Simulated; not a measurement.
NaCoO2 (R-3m) from a database of computed structures was relaxed with 5 functionals, cell and atoms free, the symmetry of the start kept (meshes: PBE 10×10×10, r2SCAN 10×10×10, PBEsol 10×10×10, LDA 10×10×10, HSE06 6×6×6). The values are computed, spin-unpolarised.

The HSE06 result:
```
Na Co O
1.0
     1.43402    0.82793    5.19632
    -1.43402    0.82793    5.19632
     0.00000   -1.65586    5.19632
Na Co O
1 1 2
Direct
  0.00000 0.00000 0.00000
  0.50000 0.50000 0.50000
  0.22961 0.22961 0.22961
  0.77039 0.77039 0.77039
```

Space group R-3m (No. 166), trigonal; a = 2.868 Å, c = 15.589 Å in the conventional setting, 9.25 Å³ an atom. Around Na lie 6 O at 2.31 Å; around Co lie 6 O at 1.92 Å; around O lie 3 Co at 1.92 Å and 3 Na at 2.31 Å.

(1) What lattice does r2SCAN give?

(2) How does the cell change with LDA?

(3) Held at the r2SCAN cell, what mean stress does LDA find, and does its sign point to its own minimum?

(4) How do the relaxed cells compare with measured ones?

Answers

(1) a = 2.882 Å, c = 15.481 Å; the volume differs by +0.2 % from HSE06's. Around Na lie 6 O at 2.31 Å; around Co lie 6 O at 1.93 Å; around O lie 3 Co at 1.93 Å and 3 Na at 2.31 Å.

(2) a = 2.858 Å, c = 15.068 Å; the volume differs by -4.0 % from HSE06's. Na has 6 O at 2.27 Å; Co has 6 O at 1.90 Å; O has 3 Co at 1.90 Å and 3 Na at 2.27 Å.

(3) Yes. LDA -8.52 GPa, and its relaxed volume is -4.3 % from r2SCAN's. Compression counts positive, so a positive stress asks for a larger cell.

(4)
Comparison with experiment:
- Lattice constant a, measured 2.8863 Å: PBE 2.927 (+1.4 %), r2SCAN 2.882 (-0.2 %), PBEsol 2.890 (+0.1 %), LDA 2.858 (-1.0 %), HSE06 2.868 (-0.6 %). Source: 2.88627 ± 2e-05 Å (a, hexagonal setting; 300 K; synchrotron powder XRD, Rietveld; powder; “Thermal Expansion in Layered NaxMO2”, 2018, pmc:5838218).
- Lattice constant c, measured 15.5868 Å: PBE 15.595 (+0.1 %), r2SCAN 15.481 (-0.7 %), PBEsol 15.366 (-1.4 %), LDA 15.068 (-3.3 %), HSE06 15.589 (0.0 %). Source: 15.5868 ± 0.00012 Å (c, hexagonal setting; 300 K; synchrotron powder XRD, Rietveld; powder; “Thermal Expansion in Layered NaxMO2”, 2018, pmc:5838218).
The calculated lattice is static; the measured one holds thermal expansion and zero-point motion. Reports marked as nanostructured, strained, doped, implanted or mixed samples, and transport gaps, were set aside.

Wall time of the runs with 4 atoms in the input: LDA single point, 3.6 s; PBE band structure, 4.5 s; PBE relaxation, 18 s; LDA relaxation, 20 s; PBEsol relaxation, 20 s; r2SCAN relaxation, 28 s; HSE06 relaxation, 2.8 min. They ran on 2 threads of Arm Neoverse V1. Launch command: `dft run input.yaml --threads 2 --pin off --max-ram 2211MiB --backend cpu --events-out ev --progress --plain --runs-dir out`. The times give a sense of scale, and aren't a controlled comparison. The hosts were shared with other jobs. The program was a development build.
